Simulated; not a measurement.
**Calculated gradients around a point defect for Si3N4 with oxygen replacing N**

Defect: oxygen replacing N, cell charge +1, 42 atoms; a supercell of Si3N4 (space group P6_3/m) built from a structure deposited in the COD, with the ions relaxed around the defect (PBE).

Space group P-6 (No. 174); a = 7.6170, c = 8.7402 Å, γ = 120.00°.

```csv
site,Wyckoff,site symmetry,x,y,z
Si1,3j,m..,0.1677,0.7720,0.0000
Si2,6l,1,0.1747,0.7687,0.3340
Si4,6l,1,0.4072,0.1741,0.1676
Si5,3k,m..,0.4062,0.1749,0.5000
O,1c,-6..,0.3333,0.6667,0.0000
N20,2h,3..,0.3333,0.6667,0.3291
N22,2i,3..,0.6667,0.3333,0.1660
N23,1f,-6..,0.6667,0.3333,0.5000
N25,3j,m..,0.3316,0.0285,0.0000
N26,6l,1,0.3284,0.0305,0.3332
N28,6l,1,0.3022,0.3327,0.1661
N29,3k,m..,0.3012,0.3319,0.5000
```

One atom of each set is listed.

Level of theory: DFT, PBE, plane waves and PAW (field gradients read without the response of the frozen cores, which leaves them typically 4 to 6 % off), scalar-relativistic, 420 eV cutoff, Γ-centred 4×4×3 k-points, Fermi–Dirac smearing 0.01 eV, cell charge +1.

V_zz is the principal component of the electric field gradient with the largest magnitude, η = (V_xx − V_yy)/V_zz and C_Q = eQV_zz/h.

Moments used: Q(17O) = -25.58 mb; Q(14N) = 20.44 mb. A dash for C_Q marks nuclei without such a moment.

Problem. List the sites by distance from the defect with their parameters.

Solution. The run is not spin-polarised.

```json
{"site": "O", "atoms alike": "1", "distance (Å)": "0.00", "to the next image (Å)": "7.62", "V_zz (10²¹ V/m²)": "-11.19", "η": "0.00", "C_Q (MHz)": "6.92"}
{"site": "Si1", "atoms alike": "3", "distance (Å)": "1.80", "to the next image (Å)": "5.99", "V_zz (10²¹ V/m²)": "5.42", "η": "0.17", "C_Q (MHz)": "–"}
{"site": "N25", "atoms alike": "3", "distance (Å)": "2.76", "to the next image (Å)": "4.85", "V_zz (10²¹ V/m²)": "-5.09", "η": "0.04", "C_Q (MHz)": "-2.51"}
{"site": "N28", "atoms alike": "6", "distance (Å)": "2.83", "to the next image (Å)": "5.39", "V_zz (10²¹ V/m²)": "-5.27", "η": "0.11", "C_Q (MHz)": "-2.60"}
{"site": "N20", "atoms alike": "2", "distance (Å)": "2.88", "to the next image (Å)": "5.86", "V_zz (10²¹ V/m²)": "-4.71", "η": "0.00", "C_Q (MHz)": "-2.33"}
{"site": "Si2", "atoms alike": "6", "distance (Å)": "3.40", "to the next image (Å)": "6.07", "V_zz (10²¹ V/m²)": "0.96", "η": "0.67", "C_Q (MHz)": "–"}
{"site": "Si5", "atoms alike": "3", "distance (Å)": "5.68", "to the next image (Å)": "5.68", "V_zz (10²¹ V/m²)": "0.96", "η": "0.50", "C_Q (MHz)": "–"}
{"site": "N23", "atoms alike": "1", "distance (Å)": "6.20", "to the next image (Å)": "6.20", "V_zz (10²¹ V/m²)": "-5.05", "η": "0.00", "C_Q (MHz)": "-2.50"}
```

The nearest sites are listed, then the nearest (where missing) and the farthest of each element: 8 of 12 sites, with |V_zz| up to 5.26 on the others.

In the pure host the sites of N and Si aren't cubic and carry a gradient already, which isn't given here, so their values aren't the defect's effect alone.

The impurity has 3 Si at 1.80 Å.

The defect repeats with the cell of 42 atoms, so it feels its images. Si5 and N23 lie about as near to a second image as to the first, so V_zz and η there (zeros too) aren't those beside a lone defect. The relaxation keeps the site symmetry -6 of the start, so the impurity can't leave its site; a start off the site could end lower. A uniform background compensates the cell's charge.

The run behind this (42 atoms in its input) took 54 s on 4 threads of Intel Xeon Platinum 8259CL (Skylake/Cascade Lake), with a peak memory of 1.8 GiB. The command was `dft run input.yaml --threads 4 --pin off --max-ram 8192MiB --backend cpu --events-out ev --progress --plain --runs-dir out`. The machine was shared, and the program was a development build.
